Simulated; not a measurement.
## Troubleshooting: Ni

We look at Ni: a measured crystal structure (space group Fm-3m), with 1 atom per cell. Source: COD entry 9013025; the sample's temperature and pressure aren't taken into account, and it need not be the stable phase.

Method: DFT, PBE, PAW, plane waves, scalar-relativistic (development build ahead of 0.2.0).

```yaml
crystal:
  lattice:
    - [0.0, 1.769, 1.769]
    - [1.769, 0.0, 1.769]
    - [1.769, 1.769, 0.0]
  atoms:
    - { symbol: Ni, position: [0.0, 0.0, 0.0], spin: 2.0 }
magnetization:
  spin_polarized: true
hamiltonian:
  xc: pbe
  pseudopotentials: { kind: paw }
basis:
  ecutwfc: 420
kpoints:
  mp_grid: { grid: [14, 14, 14] }
scf:
  occupations: { method: gaussian, width: 0.1 }
  lower_state_search: "off"
  algorithm: density_mixing
  max_iter: 80
  mixing: { algorithm: anderson, ndim: 1, beta: 0.2, preconditioner: kerker }
output:
  forces: true
  stress: true
```

The starting density is a sum of atomic densities.

A small moment in a metal is sensitive to the mesh and the smearing. With one magnetic atom in the cell its copies can only be parallel; orders in a larger cell may lie lower. Only one magnetic start was run, with no search, so the state need not be the lowest.

Launched as:
```sh
dft run input.yaml --threads 2 --pin off --max-ram 5120MiB --backend cpu --events-out ev --progress --plain --runs-dir out
```

Time: 5.1 s on 2 threads of Intel(R) Xeon(R) Platinum 8488C (Sapphire Rapids) (shared host), peak memory 0.29 GiB.

```
SCF iter   1: F=—  HF=-5839.446822 eV  |F-HF|=—  |Δ(HF+E_count)|=         —  Δρ=1.25e-1 (↑1.12e-1 ↓1.25e-1)  dr2=1.13e-2  dr2_m=1.42e0  M=0.953 μB ∫|m|=1.055 μB  β_m=0.38  ethr=6.51e-5  ⟨swp⟩=1.0  Hψ=19894  notcnv=0
Mixer restart at iter 1: flushing history
spin-set hold released at iteration 1 (the charge has settled, or the pull on large starting moments outlasts its swing): the magnetisation degrees of freedom join the quasi-Newton model from the next iteration; the mixer history was flushed
SCF iter   2: F=—  HF=-5839.529350 eV  |F-HF|=—  |Δ(HF+E_count)|=   8.25e-2  Δρ=9.10e-2 (↑7.66e-2 ↓9.10e-2)  dr2=1.40e-2  dr2_m=7.06e-1  M=0.871 μB ∫|m|=1.000 μB  β_m=0.44  ethr=6.28e-5  ⟨swp⟩=2.0  Hψ=3824  notcnv=0
SCF iter   3: F=—  HF=-5839.559257 eV  |F-HF|=—  |Δ(HF+E_count)|=   2.99e-2  Δρ=6.17e-2 (↑4.68e-2 ↓6.17e-2)  dr2=1.54e-2  dr2_m=2.94e-1  M=0.814 μB ∫|m|=0.968 μB  β_m=0.55  ethr=6.28e-5  ⟨swp⟩=1.8  Hψ=3209  notcnv=0
SCF iter   4: F=—  HF=-5839.561638 eV  |F-HF|=—  |Δ(HF+E_count)|=   2.38e-3  Δρ=3.49e-2 (↑2.20e-2 ↓3.49e-2)  dr2=1.24e-2  dr2_m=7.84e-2  M=0.787 μB ∫|m|=0.952 μB  β_m=0.80  ethr=6.28e-5  ⟨swp⟩=1.7  Hψ=3135  notcnv=0
SCF iter   5: F=—  HF=-5839.555336 eV  |F-HF|=—  |Δ(HF+E_count)|=   6.30e-3  Δρ=1.48e-2 (↑5.44e-3 ↓1.48e-2)  dr2=9.42e-3  dr2_m=6.99e-3  M=0.768 μB ∫|m|=0.939 μB  β_m=0.80  ethr=6.28e-5  ⟨swp⟩=1.0  Hψ=2912  notcnv=0
SCF iter   6: F=—  HF=-5839.592401 eV  |F-HF|=—  |Δ(HF+E_count)|=   3.71e-2  Δρ=9.86e-3 (↑3.95e-3 ↓9.86e-3)  dr2=6.92e-3  dr2_m=1.72e-3  M=0.758 μB ∫|m|=0.923 μB  β_m=0.80  ethr=5.24e-5  ⟨swp⟩=1.0  Hψ=2912  notcnv=0
SCF iter   7: F=—  HF=-5839.627102 eV  |F-HF|=—  |Δ(HF+E_count)|=   3.47e-2  Δρ=7.68e-3 (↑3.45e-3 ↓7.68e-3)  dr2=4.94e-3  dr2_m=8.10e-4  M=0.753 μB ∫|m|=0.909 μB  β_m=0.80  ethr=3.84e-5  ⟨swp⟩=1.0  Hψ=2912  notcnv=0
SCF iter   8: F=—  HF=-5839.653284 eV  |F-HF|=—  |Δ(HF+E_count)|=   2.62e-2  Δρ=6.40e-3 (↑2.92e-3 ↓6.40e-3)  dr2=3.54e-3  dr2_m=5.67e-4  M=0.749 μB ∫|m|=0.896 μB  β_m=0.80  ethr=2.74e-5  ⟨swp⟩=1.0  Hψ=2912  notcnv=0
[... 62 iterations left out ...]
SCF iter  71: F=—  HF=-5839.720062 eV  |F-HF|=—  |Δ(HF+E_count)|=   1.31e-7  Δρ=2.38e-5 (↑1.88e-5 ↓2.38e-5)  dr2=7.47e-9  dr2_m=4.43e-8  M=0.634 μB ∫|m|=0.732 μB  β_m=0.80  ethr=4.85e-11  ⟨swp⟩=3.0  Hψ=7501  notcnv=0
SCF iter  72: F=—  HF=-5839.720062 eV  |F-HF|=—  |Δ(HF+E_count)|=   1.13e-7  Δρ=2.20e-5 (↑1.74e-5 ↓2.20e-5)  dr2=6.39e-9  dr2_m=3.80e-8  M=0.634 μB ∫|m|=0.732 μB  β_m=0.80  ethr=4.15e-11  ⟨swp⟩=3.0  Hψ=7480  notcnv=0
SCF iter  73: F=—  HF=-5839.720062 eV  |F-HF|=—  |Δ(HF+E_count)|=   9.65e-8  Δρ=2.04e-5 (↑1.61e-5 ↓2.04e-5)  dr2=5.47e-9  dr2_m=3.26e-8  M=0.634 μB ∫|m|=0.732 μB  β_m=0.80  ethr=3.55e-11  ⟨swp⟩=3.0  Hψ=7424  notcnv=0
SCF iter  74: F=—  HF=-5839.720062 eV  |F-HF|=—  |Δ(HF+E_count)|=   8.27e-8  Δρ=1.89e-5 (↑1.49e-5 ↓1.89e-5)  dr2=4.68e-9  dr2_m=2.79e-8  M=0.634 μB ∫|m|=0.732 μB  β_m=0.80  ethr=3.04e-11  ⟨swp⟩=3.0  Hψ=7376  notcnv=0
SCF iter  75: F=—  HF=-5839.720062 eV  |F-HF|=—  |Δ(HF+E_count)|=   7.08e-8  Δρ=1.75e-5 (↑1.38e-5 ↓1.75e-5)  dr2=4.00e-9  dr2_m=2.39e-8  M=0.633 μB ∫|m|=0.732 μB  β_m=0.80  ethr=2.60e-11  ⟨swp⟩=3.0  Hψ=7323  notcnv=0
SCF iter  76: F=—  HF=-5839.720062 eV  |F-HF|=—  |Δ(HF+E_count)|=   6.07e-8  Δρ=1.62e-5 (↑1.28e-5 ↓1.62e-5)  dr2=3.42e-9  dr2_m=2.05e-8  M=0.633 μB ∫|m|=0.732 μB  β_m=0.80  ethr=2.22e-11  ⟨swp⟩=3.0  Hψ=7139  notcnv=0
SCF iter  77: F=—  HF=-5839.720062 eV  |F-HF|=—  |Δ(HF+E_count)|=   5.20e-8  Δρ=1.50e-5 (↑1.19e-5 ↓1.50e-5)  dr2=2.93e-9  dr2_m=1.75e-8  M=0.633 μB ∫|m|=0.732 μB  β_m=0.80  ethr=1.90e-11  ⟨swp⟩=3.0  Hψ=6767  notcnv=0
SCF iter  78: F=—  HF=-5839.720062 eV  |F-HF|=—  |Δ(HF+E_count)|=   4.46e-8  Δρ=1.38e-5 (↑1.10e-5 ↓1.38e-5)  dr2=2.50e-9  dr2_m=1.50e-8  M=0.633 μB ∫|m|=0.732 μB  β_m=0.80  ethr=1.63e-11  ⟨swp⟩=2.9  Hψ=6599  notcnv=0
SCF iter  79: F=—  HF=-5839.720062 eV  |F-HF|=—  |Δ(HF+E_count)|=   3.82e-8  Δρ=1.28e-5 (↑1.02e-5 ↓1.28e-5)  dr2=2.14e-9  dr2_m=1.29e-8  M=0.633 μB ∫|m|=0.732 μB  β_m=0.80  ethr=1.39e-11  ⟨swp⟩=2.9  Hψ=6447  notcnv=0
SCF iter  80: F=—  HF=-5839.720062 eV  |F-HF|=—  |Δ(HF+E_count)|=   3.27e-8  Δρ=1.19e-5 (↑9.40e-6 ↓1.19e-5)  dr2=1.83e-9  dr2_m=1.10e-8  M=0.633 μB ∫|m|=0.732 μB  β_m=0.80  ethr=1.19e-11  ⟨swp⟩=2.8  Hψ=6264  notcnv=0
did not converge after 80 iterations: onsite_residual = 2.20e-7 (threshold 1.00e-7), under the density mixer `anderson` [...]
```

Q: Diagnose the failure and say what to change.

A: The density has nearly settled (residual 1.1e-08 eV after 80 iterations), but the on-site occupations lag behind it. The test that isn't met at the end is that of the on-site occupations (PAW one-centre and Hubbard) (residual 2.20e-7 eV). The setting at fault is “linear mixing, β 0.2, Kerker”: with the default settings (MSR1 mixing, preconditioner none) the same cell converges in 10 iterations, spin-polarised, site moments Ni1 0.67 μB, total 0.63 μB per cell, no gap on the k-mesh. With simple mixing and a small β each step removes only a small part of the error. Changes that cure it: mixing history raised to 8 (18 iterations). No help: preconditioner removed (still too slow, last residual 1e-08 eV); β lowered to 0.05 (still too slow, last residual 1e-04 eV).
